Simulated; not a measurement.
Single points with HSE06, PAW, spin-restricted, at the geometries given.

Problem. Rank them by the largest force on an atom, smallest first.
A.
ZrSe2 (420 eV, 4×4×2 mesh on the cell that ran, as a rule the primitive one, gaussian 0.0845 eV)
Space group P-3m1 (No. 164). a = 3.770 Å, b = 3.770 Å, c = 6.075 Å, α = 90.00°, β = 90.00°, γ = 120.00°
```json
{"atom": "Zr", "site": "1a", "symmetry": "-3m.", "x": "0.0000", "y": "0.0000", "z": "0.0000"}
{"atom": "Se", "site": "2d", "symmetry": "3m.", "x": "0.6667", "y": "0.3333", "z": "0.2492"}
```
B.
CdAu (420 eV, 2×4×2 mesh on the cell that ran, as a rule the primitive one, fermi-dirac 0.1 eV)
```cif
data_structure
_symmetry_space_group_name_H-M 'Pmma'
_symmetry_Int_Tables_number 51
_cell_length_a 4.7683
_cell_length_b 3.1565
_cell_length_c 4.8683
_cell_angle_alpha 90.000
_cell_angle_beta 90.000
_cell_angle_gamma 90.000
_cell_volume 73.27
loop_
_atom_site_label
_atom_site_type_symbol
_atom_site_symmetry_multiplicity
_atom_site_Wyckoff_symbol
_atom_site_fract_x
_atom_site_fract_y
_atom_site_fract_z
_atom_site_occupancy
Cd1 Cd 2 e 0.25000 0.00000 0.31200 1
Au1 Au 2 f 0.25000 0.50000 0.81200 1
```
C.
LaSe (420 eV, 3×3×3 mesh on the cell that ran, as a rule the primitive one, gaussian 0.2322 eV)
```
La Se
1.0
     0.00000    3.12527    3.12527
     3.12527    0.00000    3.12527
     3.12527    3.12527    0.00000
La Se
1 1
Direct
  0.00000 0.00000 0.00000
  0.50000 0.50000 0.50000
```

Solution. C (0.00 eV/Å), B (0.13 eV/Å), A (0.52 eV/Å).

Origins: ZrSe2, a known structure type with other elements, at an estimated volume; CdAu, a database entry at a rescaled volume; LaSe, a known structure type with other elements, at an estimated volume. Caveats for one or more cells: the exchange threshold is loose for a stress; the SCF threshold is loose for a stress; hybrid functional on a coarse k mesh; many states at the Fermi level without spin polarisation, so a magnetic state may lie lower; wide smearing.

Run times: 3 timed runs behind this (inputs of 2 to 4 atoms) took 12 to 50 s of wall time each, on 2 threads (processor not recorded). The program was a development build.
